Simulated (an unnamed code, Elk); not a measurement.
## Core levels of Pb

```
Pb
1.0
     0.00000    3.43900    3.43900
     3.43900    0.00000    3.43900
     3.43900    3.43900    0.00000
Pb
2
Direct
  0.00000 0.00000 0.00000
  0.25000 0.25000 0.25000
```

Atoms are numbered in the order listed.

Conventional cell: a = 6.878 Å, b = 6.878 Å, c = 6.878 Å, α = 90.00°, β = 90.00°, γ = 90.00°. Pb (atom 1) has 4 Pb at 2.98 Å as nearest neighbours.

Structure from Materials Project entry mp-1247117 (possibly hypothetical), not relaxed further.

Computed with DFT, PBE, all-electron APW+lo, Dirac cores, scalar-relativistic bands (Elk 11.2.3 with local patches).

Settings: a Γ-centred 7×7×7 k mesh, Fermi–Dirac smearing of 0.0272 eV, R·Kmax = 8 on the mean sphere radius, lmax = 10, no spin polarisation; the unnamed code's LAPW agrees with Elk's plain run of this crystal in finding no gap (where the two part, Elk's levels and gaps are left out).

Levels are Kohn–Sham eigenvalues in eV below the Fermi level. Cores are solved by the Dirac equation on point nuclei, without Breit or QED terms; the bands are scalar-relativistic. These are initial-state values: measured binding energies are usually larger (except deep s levels of the heaviest atoms), while splittings and shifts carry over better.

(1) List the core levels of Pb1.

(2) What are the spin–orbit splittings of the core shells of Pb1?

Shifts from these values (positive: deeper below the Fermi level) under changes of the run:

| change | Pb1 1s (eV) | Pb1 5p3/2 (eV) |
| --- | --- | --- |
| volume scaled by 0.9405 | +0.06 | +0.08 |
| volume scaled by 1.03 | -0.02 | -0.03 |
| functional PBEsol | -30.16 | -0.08 |
| volume scaled by 0.94 | +0.06 | +0.08 |
| volume scaled by 0.98 | +0.02 | +0.02 |
| volume scaled by 1.01 | -0.01 | -0.01 |
| volume scaled by 1.04 | -0.03 | -0.04 |
| volume scaled by 0.96 | +0.04 | +0.05 |
| volume scaled by 0.99 | +0.01 | +0.01 |
| volume scaled by 1.02 | -0.02 | -0.02 |
| volume scaled by 1.06 | -0.04 | -0.06 |

Answers

(1) 1s 87977.6, 2s 15718.3, 2p1/2 15092.3, 2p3/2 12902.3, 3s 3769.5, 3p1/2 3487.5, 3p3/2 2998.8, 3d3/2 2536.4, 3d5/2 2432.4, 4s 850.08, 4p1/2 728.10, 4p3/2 608.49, 4d3/2 410.11, 4d5/2 387.79, 4f5/2 131.01, 4f7/2 125.98, 5s 139.47, 5p1/2 97.90, 5p3/2 75.56.

(2) 2p 2190.0 eV, 3p 488.7 eV, 3d 104.0 eV, 4p 119.6 eV, 4d 22.3 eV, 4f 5.0 eV, 5p 22.3 eV.

Wall times with 2 atoms in the input: unnamed code, 49 s on one thread. Time covers all that its run computed. The unnamed code was a development build.
